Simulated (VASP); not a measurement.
# ZnSnP2 (I-42d) in VASP: settings compared

The runs below take ZnSnP2 through band structure, with PBEsol, r2SCAN, TB-mBJ.

All numbers are computed with VASP 6.6.1; they aren't measurements. Logs are shortened: lines on timing, memory, paths and dates and some standing lists are left out, and cuts for length are marked.

## 1. Starting point

It takes space group I-42d (No. 122, tetragonal). Conventional cell: a = 5.625 Å, b = 5.625 Å, c = 11.278 Å, α = 90.00°, β = 90.00°, γ = 90.00°. Around Zn (site symmetry -4) lie 4 P at 2.36 Å. Sn (site symmetry -4) has 4 P at 2.52 Å as nearest neighbours. Around P (site symmetry 2) lie 2 Zn at 2.36 Å and 2 Sn at 2.52 Å.

The cell comes from a database or a generator and needn't be the stable form of this composition.

## 2. Band structure, PBEsol

INCAR reads:

```
SYSTEM = ZnSnP2
PREC = Accurate
ENCUT = 520
EDIFF = 1E-6
ISMEAR = 0
SIGMA = 0.03
LREAL = .FALSE.
LASPH = .TRUE.
NELM = 80
ALGO = Fast
ISIF = 2
LWAVE = .FALSE.
LCHARG = .FALSE.
GGA = PS
NBANDS = 46
ICORELEVEL = 1
KPAR = 2
```

KPOINTS reads:

```
Automatic mesh
0
G
  8 8 8
  0 0 0
```

POSCAR reads:

```
ZnSnP2                                  
1.0
   -2.8127219187      2.8127219187      5.6391859935
    2.8127219187     -2.8127219187      5.6391859935
    2.8127219187      2.8127219187     -5.6391859935
  Zn              Sn              P             
     2     2     4
Direct
     0.7500000000000000    0.2500000000000000    0.5000000000000000
     0.0000000000000000    1.0000000000000000    1.0000000000000000
     0.2500000000000000    0.7500000000000000    0.5000000000000000
     0.5000000000000000    0.5000000000000000    0.0000000000000000
     0.3750000000000000    0.3510232148020591    0.4760232148020591
     0.6489767851979410    0.1250000000000000    0.0239767851979410
     0.1010232148020590    0.6250000000000000    0.9760232148020590
     0.8750000000000000    0.8989767851979410    0.5239767851979410
```

KPOINTS_OPT reads:

```
explicit points
228
Reciprocal
 0.0000000000  0.0000000000  0.0000000000 1
 0.0000000000  0.0000000000  0.0263157895 1
 0.0000000000  0.0000000000  0.0526315789 1
 0.0000000000  0.0000000000  0.0789473684 1
 0.0000000000  0.0000000000  0.1052631579 1
 0.0000000000  0.0000000000  0.1315789474 1
[... 220 lines left out ...]
-0.1243531853  0.1243531853  0.5000000000 1
 0.5000000000  0.5000000000 -0.1243531853 1
```

Potentials or basis: VASP PAW PBE potentials, release 64 (Zn, Sn_d, P).

On the command line:

```bash
cat potpaw_PBE.64/Zn/POTCAR potpaw_PBE.64/Sn_d/POTCAR potpaw_PBE.64/P/POTCAR > POTCAR
mpirun -np 2 vasp_std > vasp.out
```

OUTCAR:

```text
SYSTEM = ZnSnP2
   PREC = Accurate
   ENCUT = 520
   EDIFF = 1E-6
   ISMEAR = 0
   LREAL = .FALSE.
   LASPH = .TRUE.
   NELM = 80
   ISIF = 2
   GGA = PS

 ion  position               nearest neighbor table
   1  0.750  0.250  0.500-   5 2.36   6 2.36   7 2.36   8 2.36
   2  0.000  0.000  0.000-   5 2.36   6 2.36   7 2.36   8 2.36
   3  0.250  0.750  0.500-   6 2.52   5 2.52   8 2.52   7 2.52
   4  0.500  0.500  0.000-   8 2.52   6 2.52   7 2.52   5 2.52
   5  0.375  0.351  0.476-   1 2.36   2 2.36   4 2.52   3 2.52
   6  0.649  0.125  0.024-   1 2.36   2 2.36   4 2.52   3 2.52
   7  0.101  0.625  0.976-   1 2.36   2 2.36   3 2.52   4 2.52
   8  0.875  0.899  0.524-   1 2.36   2 2.36   3 2.52   4 2.52

  LATTYP: Found a body centered tetragonal cell.
 ALAT       =     5.6254438374
 C/A-ratio  =     2.0048857144

  Lattice vectors:

 A1 = (  -2.8127219187,   2.8127219187,   5.6391859935)
 A2 = (   2.8127219187,  -2.8127219187,   5.6391859935)
 A3 = (   2.8127219187,   2.8127219187,  -5.6391859935)

Analysis of symmetry for initial positions (statically):
=====================================================================
 Subroutine PRICEL returns:
 Original cell was already a primitive cell.

 Routine SETGRP: Setting up the symmetry group for a
 body centered tetragonal supercell.

 Subroutine GETGRP returns: Found  8 space group operations
 (whereof  4 operations were pure point group operations)
 out of a pool of 16 trial point group operations.

The static configuration has the point symmetry S_4 .
 The point group associated with its full space group is D_2d.

Analysis of symmetry for dynamics (positions and initial velocities):
=====================================================================
 Subroutine PRICEL returns:
 Original cell was already a primitive cell.

 Routine SETGRP: Setting up the symmetry group for a
 body centered tetragonal supercell.

 Subroutine GETGRP returns: Found  8 space group operations
 (whereof  4 operations were pure point group operations)
 out of a pool of 16 trial point group operations.

The dynamic configuration has the point symmetry S_4 .
 The point group associated with its full space group is D_2d.

 Subroutine INISYM returns: Found  8 space group operations
 (whereof  4 operations are pure point group operations),
 and found     1 'primitive' translations

----------------------------------------------------------------------------------------

                                     Primitive cell

  volume of cell :     178.4555

  direct lattice vectors                    reciprocal lattice vectors
    -2.812721919  2.812721919  5.639185993     0.000000000  0.177763751  0.088665279
     2.812721919 -2.812721919  5.639185993     0.177763751  0.000000000  0.088665279
     2.812721919  2.812721919 -5.639185993     0.177763751  0.177763751  0.000000000

  length of vectors
     6.900958474  6.900958474  6.900958474     0.198649146  0.198649146  0.251395908

  position of ions in fractional coordinates (direct lattice)
     0.750000000  0.250000000  0.500000000
     0.000000000  0.000000000  0.000000000
     0.250000000  0.750000000  0.500000000
     0.500000000  0.500000000  0.000000000
     0.375000000  0.351023215  0.476023215
     0.648976785  0.125000000  0.023976785
     0.101023215  0.625000000  0.976023215
     0.875000000  0.898976785  0.523976785

  ion indices of the primitive-cell ions
   primitive index   ion index
                 1           1
                 2           2
                 3           3
                 4           4
                 5           5
                 6           6
                 7           7
                 8           8

----------------------------------------------------------------------------------------

 KPOINTS: Automatic mesh

Automatic generation of k-mesh.
 Grid dimensions read from file:
 generate k-points for:    8    8    8

 Generating k-lattice:

  Cartesian coordinates                     Fractional coordinates (reciprocal lattice)
     0.000000000  0.022220469  0.011083160     0.125000000  0.000000000  0.000000000
     0.022220469  0.000000000  0.011083160     0.000000000  0.125000000  0.000000000
     0.022220469  0.022220469  0.000000000     0.000000000  0.000000000  0.125000000

  Length of vectors
     0.024831143  0.024831143  0.031424489

  Shift w.r.t. Gamma in fractional coordinates (k-lattice)
     0.000000000  0.000000000  0.000000000

 Subroutine IBZKPT returns following result:
 ===========================================

 Found     59 irreducible k-points:

 Following reciprocal coordinates:
            Coordinates               Weight
  0.000000  0.000000  0.000000      1.000000
  0.125000  0.000000 -0.000000      8.000000
  0.250000  0.000000 -0.000000      8.000000
  0.375000  0.000000  0.000000      8.000000
  0.500000  0.000000 -0.000000      4.000000
  0.125000  0.125000 -0.000000      8.000000
[... 16 lines left out ...]
  0.250000  0.125000  0.125000     16.000000
  0.375000  0.125000  0.125000      8.000000
 [... further k-points ...]
   k-points           NKPTS =     59   k-points in BZ     NKDIM =     59   number of bands    NBANDS=     46
   number of dos      NEDOS =    301   number of ions     NIONS =      8
   total plane-waves  NPLWV = 157464
   dimension x,y,z NGX =    54 NGY =   54 NGZ =   54
   dimension x,y,z NGXF=   108 NGYF=  108 NGZF=  108
   ions per type =               2   2   4
   NGX,Y,Z   is equivalent  to a cutoff of  13.01, 13.01, 13.01 a.u.
   NGXF,Y,Z  is equivalent  to a cutoff of  26.02, 26.02, 26.02 a.u.
 SYSTEM =  ZnSnP2
   PREC   = accura    normal or accurate (medium, high low for compatibility)
   ISTART =      0    job   : 0-new  1-cont  2-samecut
   ICHARG =      2    charge: 1-file 2-atom 10-const
   ISPIN  =      1    spin polarized calculation?
   LNONCOLLINEAR =      F non collinear calculations
   LSORBIT =      F    spin-orbit coupling
   LASPH  =      T    aspherical Exc in radial PAW
   ENCUT  =  520.0 eV  38.22 Ry    6.18 a.u.  12.83 12.83 12.83*2*pi/ulx,y,z
   NELM   =     80;   NELMIN=  2; NELMDL= -5     # of ELM steps
   EDIFF  = 0.1E-05   stopping-criterion for ELM
   LREAL  =      F    real-space projection
   EDIFFG = 0.1E-04   stopping-criterion for IOM
   NSW    =      0    number of steps for IOM
   IBRION =     -1    ionic relax: 0-MD 1-quasi-New 2-CG
   NFREE  =      0    steps in history (QN), initial steepest desc. (CG)
   ISIF   =      2    stress and relaxation
   ISYM   =      2    0-nonsym 1-usesym 2-fastsym
   POTIM  = 0.5000    time-step for ionic-motion
   TEBEG  =    0.0;   TEEND  =   0.0 temperature during run
   PSTRESS=    0.0 pullay stress
   NELECT =      72.0000    total number of electrons
   NUPDOWN=      -1.0000    fix difference up-down
   EMIN   =  10.00;   EMAX   =-10.00  energy-range for DOS
   EFERMI =   0.00;   METHOD = LEGACY
   ISMEAR =     0;   SIGMA  =   0.03  broadening in eV -4-tet -1-fermi 0-gaus
   EFERMI_NEDOS =   21; number of points for ismear=-14 and -15
   IALGO  =     68    algorithm
   IMIX   =      4    mixing-type and parameters
     AMIX     =   0.40;   BMIX     =  1.00
     AMIX_MAG =   1.60;   BMIX_MAG =  1.00
  volume/ion in A,a.u.               =      22.31       150.53
  Fermi-wavevector in a.u.,A,eV,Ry     =   1.209694  2.285991 19.910228  1.463360
  Thomas-Fermi vector in A             =   2.345264
   LORBIT       =      0    0 simple, 1 ext, 2 COOP (PROOUT), +10 PAW based schemes
   GGA     = PS    functional components
   LHFCALC =     F    Hartree Fock is set to
   AEXX    =    0.0000 exact exchange contribution
   IVDW    =     0    specifies the selected vdW correction
   LEPSILON=     F    determine dielectric tensor
   LRPA    =     F    only Hartree local field effects (RPA)
 non-spin polarized calculation
 RMM-DIIS sequential band-by-band and
 Gauss-broadening in eV      SIGMA  =   0.03
  energy-cutoff  :      520.00
  volume of cell :      178.46
 maximum number of plane-waves:      4861
 NGX is ok and might be reduce to    54
   NGX = 25   NGY = 25   NGZ = 25

 number of electron      72.0000011 magnetization

 Free energy of the ion-electron system (eV)
  ---------------------------------------------------
  ext. energy  EPLUGINS =         0.00000000
  ---------------------------------------------------
  free energy    TOTEN  =       -36.15454713 eV

  energy without entropy =      -36.15454713  energy(sigma->0) =      -36.15454713

 the core state eigenenergies are
   1-  1s  -9516.7520  2s  -1150.3179  2p   -995.9720  3s   -121.1091  3p    -75.2571

   2-  1s  -9516.7520  2s  -1150.3179  2p   -995.9720  3s   -121.1091  3p    -75.2571

   3-  1s -28998.1651  2s  -4369.6647  2p  -3921.2840  3s   -835.8899  3p   -689.4373
       3d   -464.1518  4s   -124.7852  4p    -80.5605
   4-  1s -28998.1651  2s  -4369.6647  2p  -3921.2840  3s   -835.8899  3p   -689.4373
       3d   -464.1518  4s   -124.7852  4p    -80.5605
   5-  1s  -2073.1439  2s   -163.3231  2p   -113.7955
   6-  1s  -2073.1439  2s   -163.3231  2p   -113.7955
   7-  1s  -2073.1439  2s   -163.3231  2p   -113.7955
   8-  1s  -2073.1439  2s   -163.3231  2p   -113.7955

 E-fermi :   4.8652     XC(G=0):  -9.7894

 val. band max:        4.7355864513   @ k =   0.0000   0.0000   0.0000
 cond. band min:       5.5465271405   @ k =   0.0000   0.0000   0.0000
 fundamental gap:      0.8109406892
 Fermi energy:         4.8651979719

 k-point     1 :       0.0000    0.0000    0.0000
  band No.  band energies     occupation
      1     -16.7841      2.00000
      2     -16.7841      2.00000
      3     -16.7839      2.00000
      4     -16.7634      2.00000
      5     -16.7520      2.00000
      6     -16.7520      2.00000
[... 38 lines left out ...]
     45       9.4932      0.00000
     46       9.5731      0.00000
[... 1086 lines left out ...]
      6     -16.7537      2.00000
[... 38 lines left out ...]
     45       9.9908      0.00000
     46      10.0800      0.00000

 [... further k-points ...]

------------------------ aborting loop because EDIFF is reached ----------------------------------------

  FORCE on cell =-STRESS in cart. coord.  units (eV):
  Direction    XX          YY          ZZ          XY          YZ          ZX
  --------------------------------------------------------------------------------------
  -------------------------------------------------------------------------------------
  Total       -0.0140180     -0.0140180      0.0358643      0.0000000      0.0000000      0.0000000
  in kB       -0.1258538     -0.1258538      0.3219901      0.0000000      0.0000000      0.0000000
  external PRESSURE =       0.0234275 kB  Pullay stress =       0.0000000 kB

 VOLUME and BASIS-vectors are now :
 -----------------------------------------------------------------------------
  energy-cutoff  :      520.00
  volume of cell :      178.46
      direct lattice vectors                 reciprocal lattice vectors
    -2.812721919  2.812721919  5.639185993     0.000000000  0.177763751  0.088665279
     2.812721919 -2.812721919  5.639185993     0.177763751  0.000000000  0.088665279
     2.812721919  2.812721919 -5.639185993     0.177763751  0.177763751  0.000000000

 POSITION                                       TOTAL-FORCE (eV/Angst)
 -----------------------------------------------------------------------------------
     -0.00000      2.81272      2.81959         0.000000     -0.000000      0.000000
      0.00000      0.00000      0.00000         0.000000     -0.000000     -0.000000
      2.81272     -0.00000      2.81959         0.000000     -0.000000      0.000000
      0.00000      0.00000      5.63919         0.000000     -0.000000      0.000000
      1.27148      1.40636      1.40980        -0.000598     -0.000000      0.000000
     -1.40636      1.54124      4.22939         0.000000      0.000598      0.000000
      4.21908      1.27148     -1.40980         0.000000     -0.000598      0.000000
      1.54124      1.40636      7.04898         0.000598     -0.000000      0.000000
 -----------------------------------------------------------------------------------
    total drift:                                0.000014      0.000014      0.000010

  FREE ENERGIE OF THE ION-ELECTRON SYSTEM (eV)
  ---------------------------------------------------
  free  energy   TOTEN  =       -36.1545471305 eV

  energy  without entropy=      -36.1545471305  energy(sigma->0) =      -36.15454713
```

Wall time 24 min (2 MPI ranks of Intel Xeon Platinum 8488C (Sapphire Rapids), shared host); peak memory 0.76 GiB.

Results:

```
Free energy             : -36.1545 eV
Pressure                : 0.0 GPa
Band gap on the k mesh  : 0.81 eV, direct
Band gap along the path : 0.81 eV, direct
```

Levels at the corners of the path, in eV from the valence-band top:
```tsv
point	band 34	band 35	band 36	band 37	band 38	band 39
Γ	-0.01	0.00	0.00	0.81	1.25	1.49
X	-1.12	-0.84	-0.84	1.05	1.05	2.79
X	-1.12	-0.84	-0.84	1.05	1.05	2.79
Y	-1.24	-1.12	-1.12	1.41	1.41	3.38
Y	-1.24	-1.12	-1.12	1.41	1.41	3.38
S	-1.96	-1.15	-0.98	1.48	2.28	2.55
S	-1.96	-1.15	-0.98	1.48	2.28	2.55
Γ	-0.01	0.00	0.00	0.81	1.25	1.49
Γ	-0.01	0.00	0.00	0.81	1.25	1.49
Z	-1.75	-1.44	-1.44	1.24	1.24	1.27
Z	-1.75	-1.44	-1.44	1.24	1.24	1.27
S1	-1.96	-1.15	-0.98	1.48	2.28	2.55
S1	-1.96	-1.15	-0.98	1.48	2.28	2.55
N	-1.97	-1.52	-1.02	2.47	2.58	2.69
N	-1.97	-1.52	-1.02	2.47	2.58	2.69
P	-1.12	-1.10	-1.10	1.62	1.62	2.67
P	-1.12	-1.10	-1.10	1.62	1.62	2.67
Y1	-1.24	-1.12	-1.12	1.41	1.41	3.38
Y1	-1.24	-1.12	-1.12	1.41	1.41	3.38
Z	-1.75	-1.44	-1.44	1.24	1.24	1.27
X	-1.12	-0.84	-0.84	1.05	1.05	2.79
P	-1.12	-1.10	-1.10	1.62	1.62	2.67
```

Core levels (eV, on the scale of the bands):
```csv
atom,levels
1 Zn,"1s -9516.8, 2s -1150.3, 2p -996.0, 3s -121.1, 3p -75.3"
2 Zn,"1s -9516.8, 2s -1150.3, 2p -996.0, 3s -121.1, 3p -75.3"
3 Sn,"1s -28998.2, 2s -4369.7, 2p -3921.3, 3s -835.9, 3p -689.4, 3d -464.2, 4s -124.8, 4p -80.6"
4 Sn,"1s -28998.2, 2s -4369.7, 2p -3921.3, 3s -835.9, 3p -689.4, 3d -464.2, 4s -124.8, 4p -80.6"
5 P,"1s -2073.1, 2s -163.3, 2p -113.8"
6 P,"1s -2073.1, 2s -163.3, 2p -113.8"
```

Caveat: the PAW data sets were made with another functional, which shifts forces and pressure a little; spin-orbit coupling is left out, which moves the levels of the heavy elements. A hybrid or GW would open this gap; PBEsol tends to underestimate it.

(Part 1 of 2 ends here.)
